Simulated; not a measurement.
**A run on Ti2C that went wrong**

Intended: Ti2C, r2SCAN, plane waves and PAW. The input:

```yaml
crystal:
  lattice:
    - [1.540698181, 0.8895225095, 4.8137698526]
    - [-1.540698181, 0.8895225095, 4.8137698526]
    - [0.0, -1.779045019, 4.8137698526]
  atoms:
    - { symbol: Ti, position: [0.24549783, 0.24549783, 0.24549783] }
    - { symbol: Ti, position: [0.75450217, 0.75450217, 0.75450217] }
    - { symbol: C, position: [0.5, 0.5, 0.5], spin: 2.0 }
basis:
  ecutwfc: 500
kpoints:
  mp_grid: { grid: [18, 18, 18] }
hamiltonian:
  xc: r2scan
scf:
  occupations: { method: gaussian, width: 0.1 }
output:
  forces: true
  stress: true
  eigenvalues: true
  populations: true
magnetization:
  spin_polarized: false
```

Command:

```bash
dft run input.yaml --threads 1 --pin off --max-ram 2560MiB --backend cpu --events-out ev --progress --plain --runs-dir out
```

From the log:

```text
Error: inconsistent input (magnetization.spin_polarized): false but per-atom `spin:`, `per_species`, `initial_magnetization`, `magnetic_field`, or `spin_locking` is set
```

Task: What is the cause?
A. Two atoms' positions swapped
B. No spin polarisation on a magnet
C. Fixed occupations on a metal
D. Starting moments without spin polarisation
E. Cartesian positions typed as fractional ones

Result: D. Moments need two spin channels. The cure is the moments removed, as this run is meant to be without spin (a magnetic crystal would need spin polarisation switched on instead).

Fix:

```diff
 crystal:
   atoms:
-    - { symbol: C, position: [0.5, 0.5, 0.5], spin: 2.0 }
+    - { symbol: C, position: [0.5, 0.5, 0.5] }
-magnetization:
-  spin_polarized: false
```

With the mended input the run converges and gives a pressure of -0.50 GPa, a largest force of 0.084 eV/Å, no gap.

The mended run took 61 s on 1 thread of Oxide Virtual Turin-like Processor (Zen 5), with other jobs on the host, peak memory 0.8 GiB.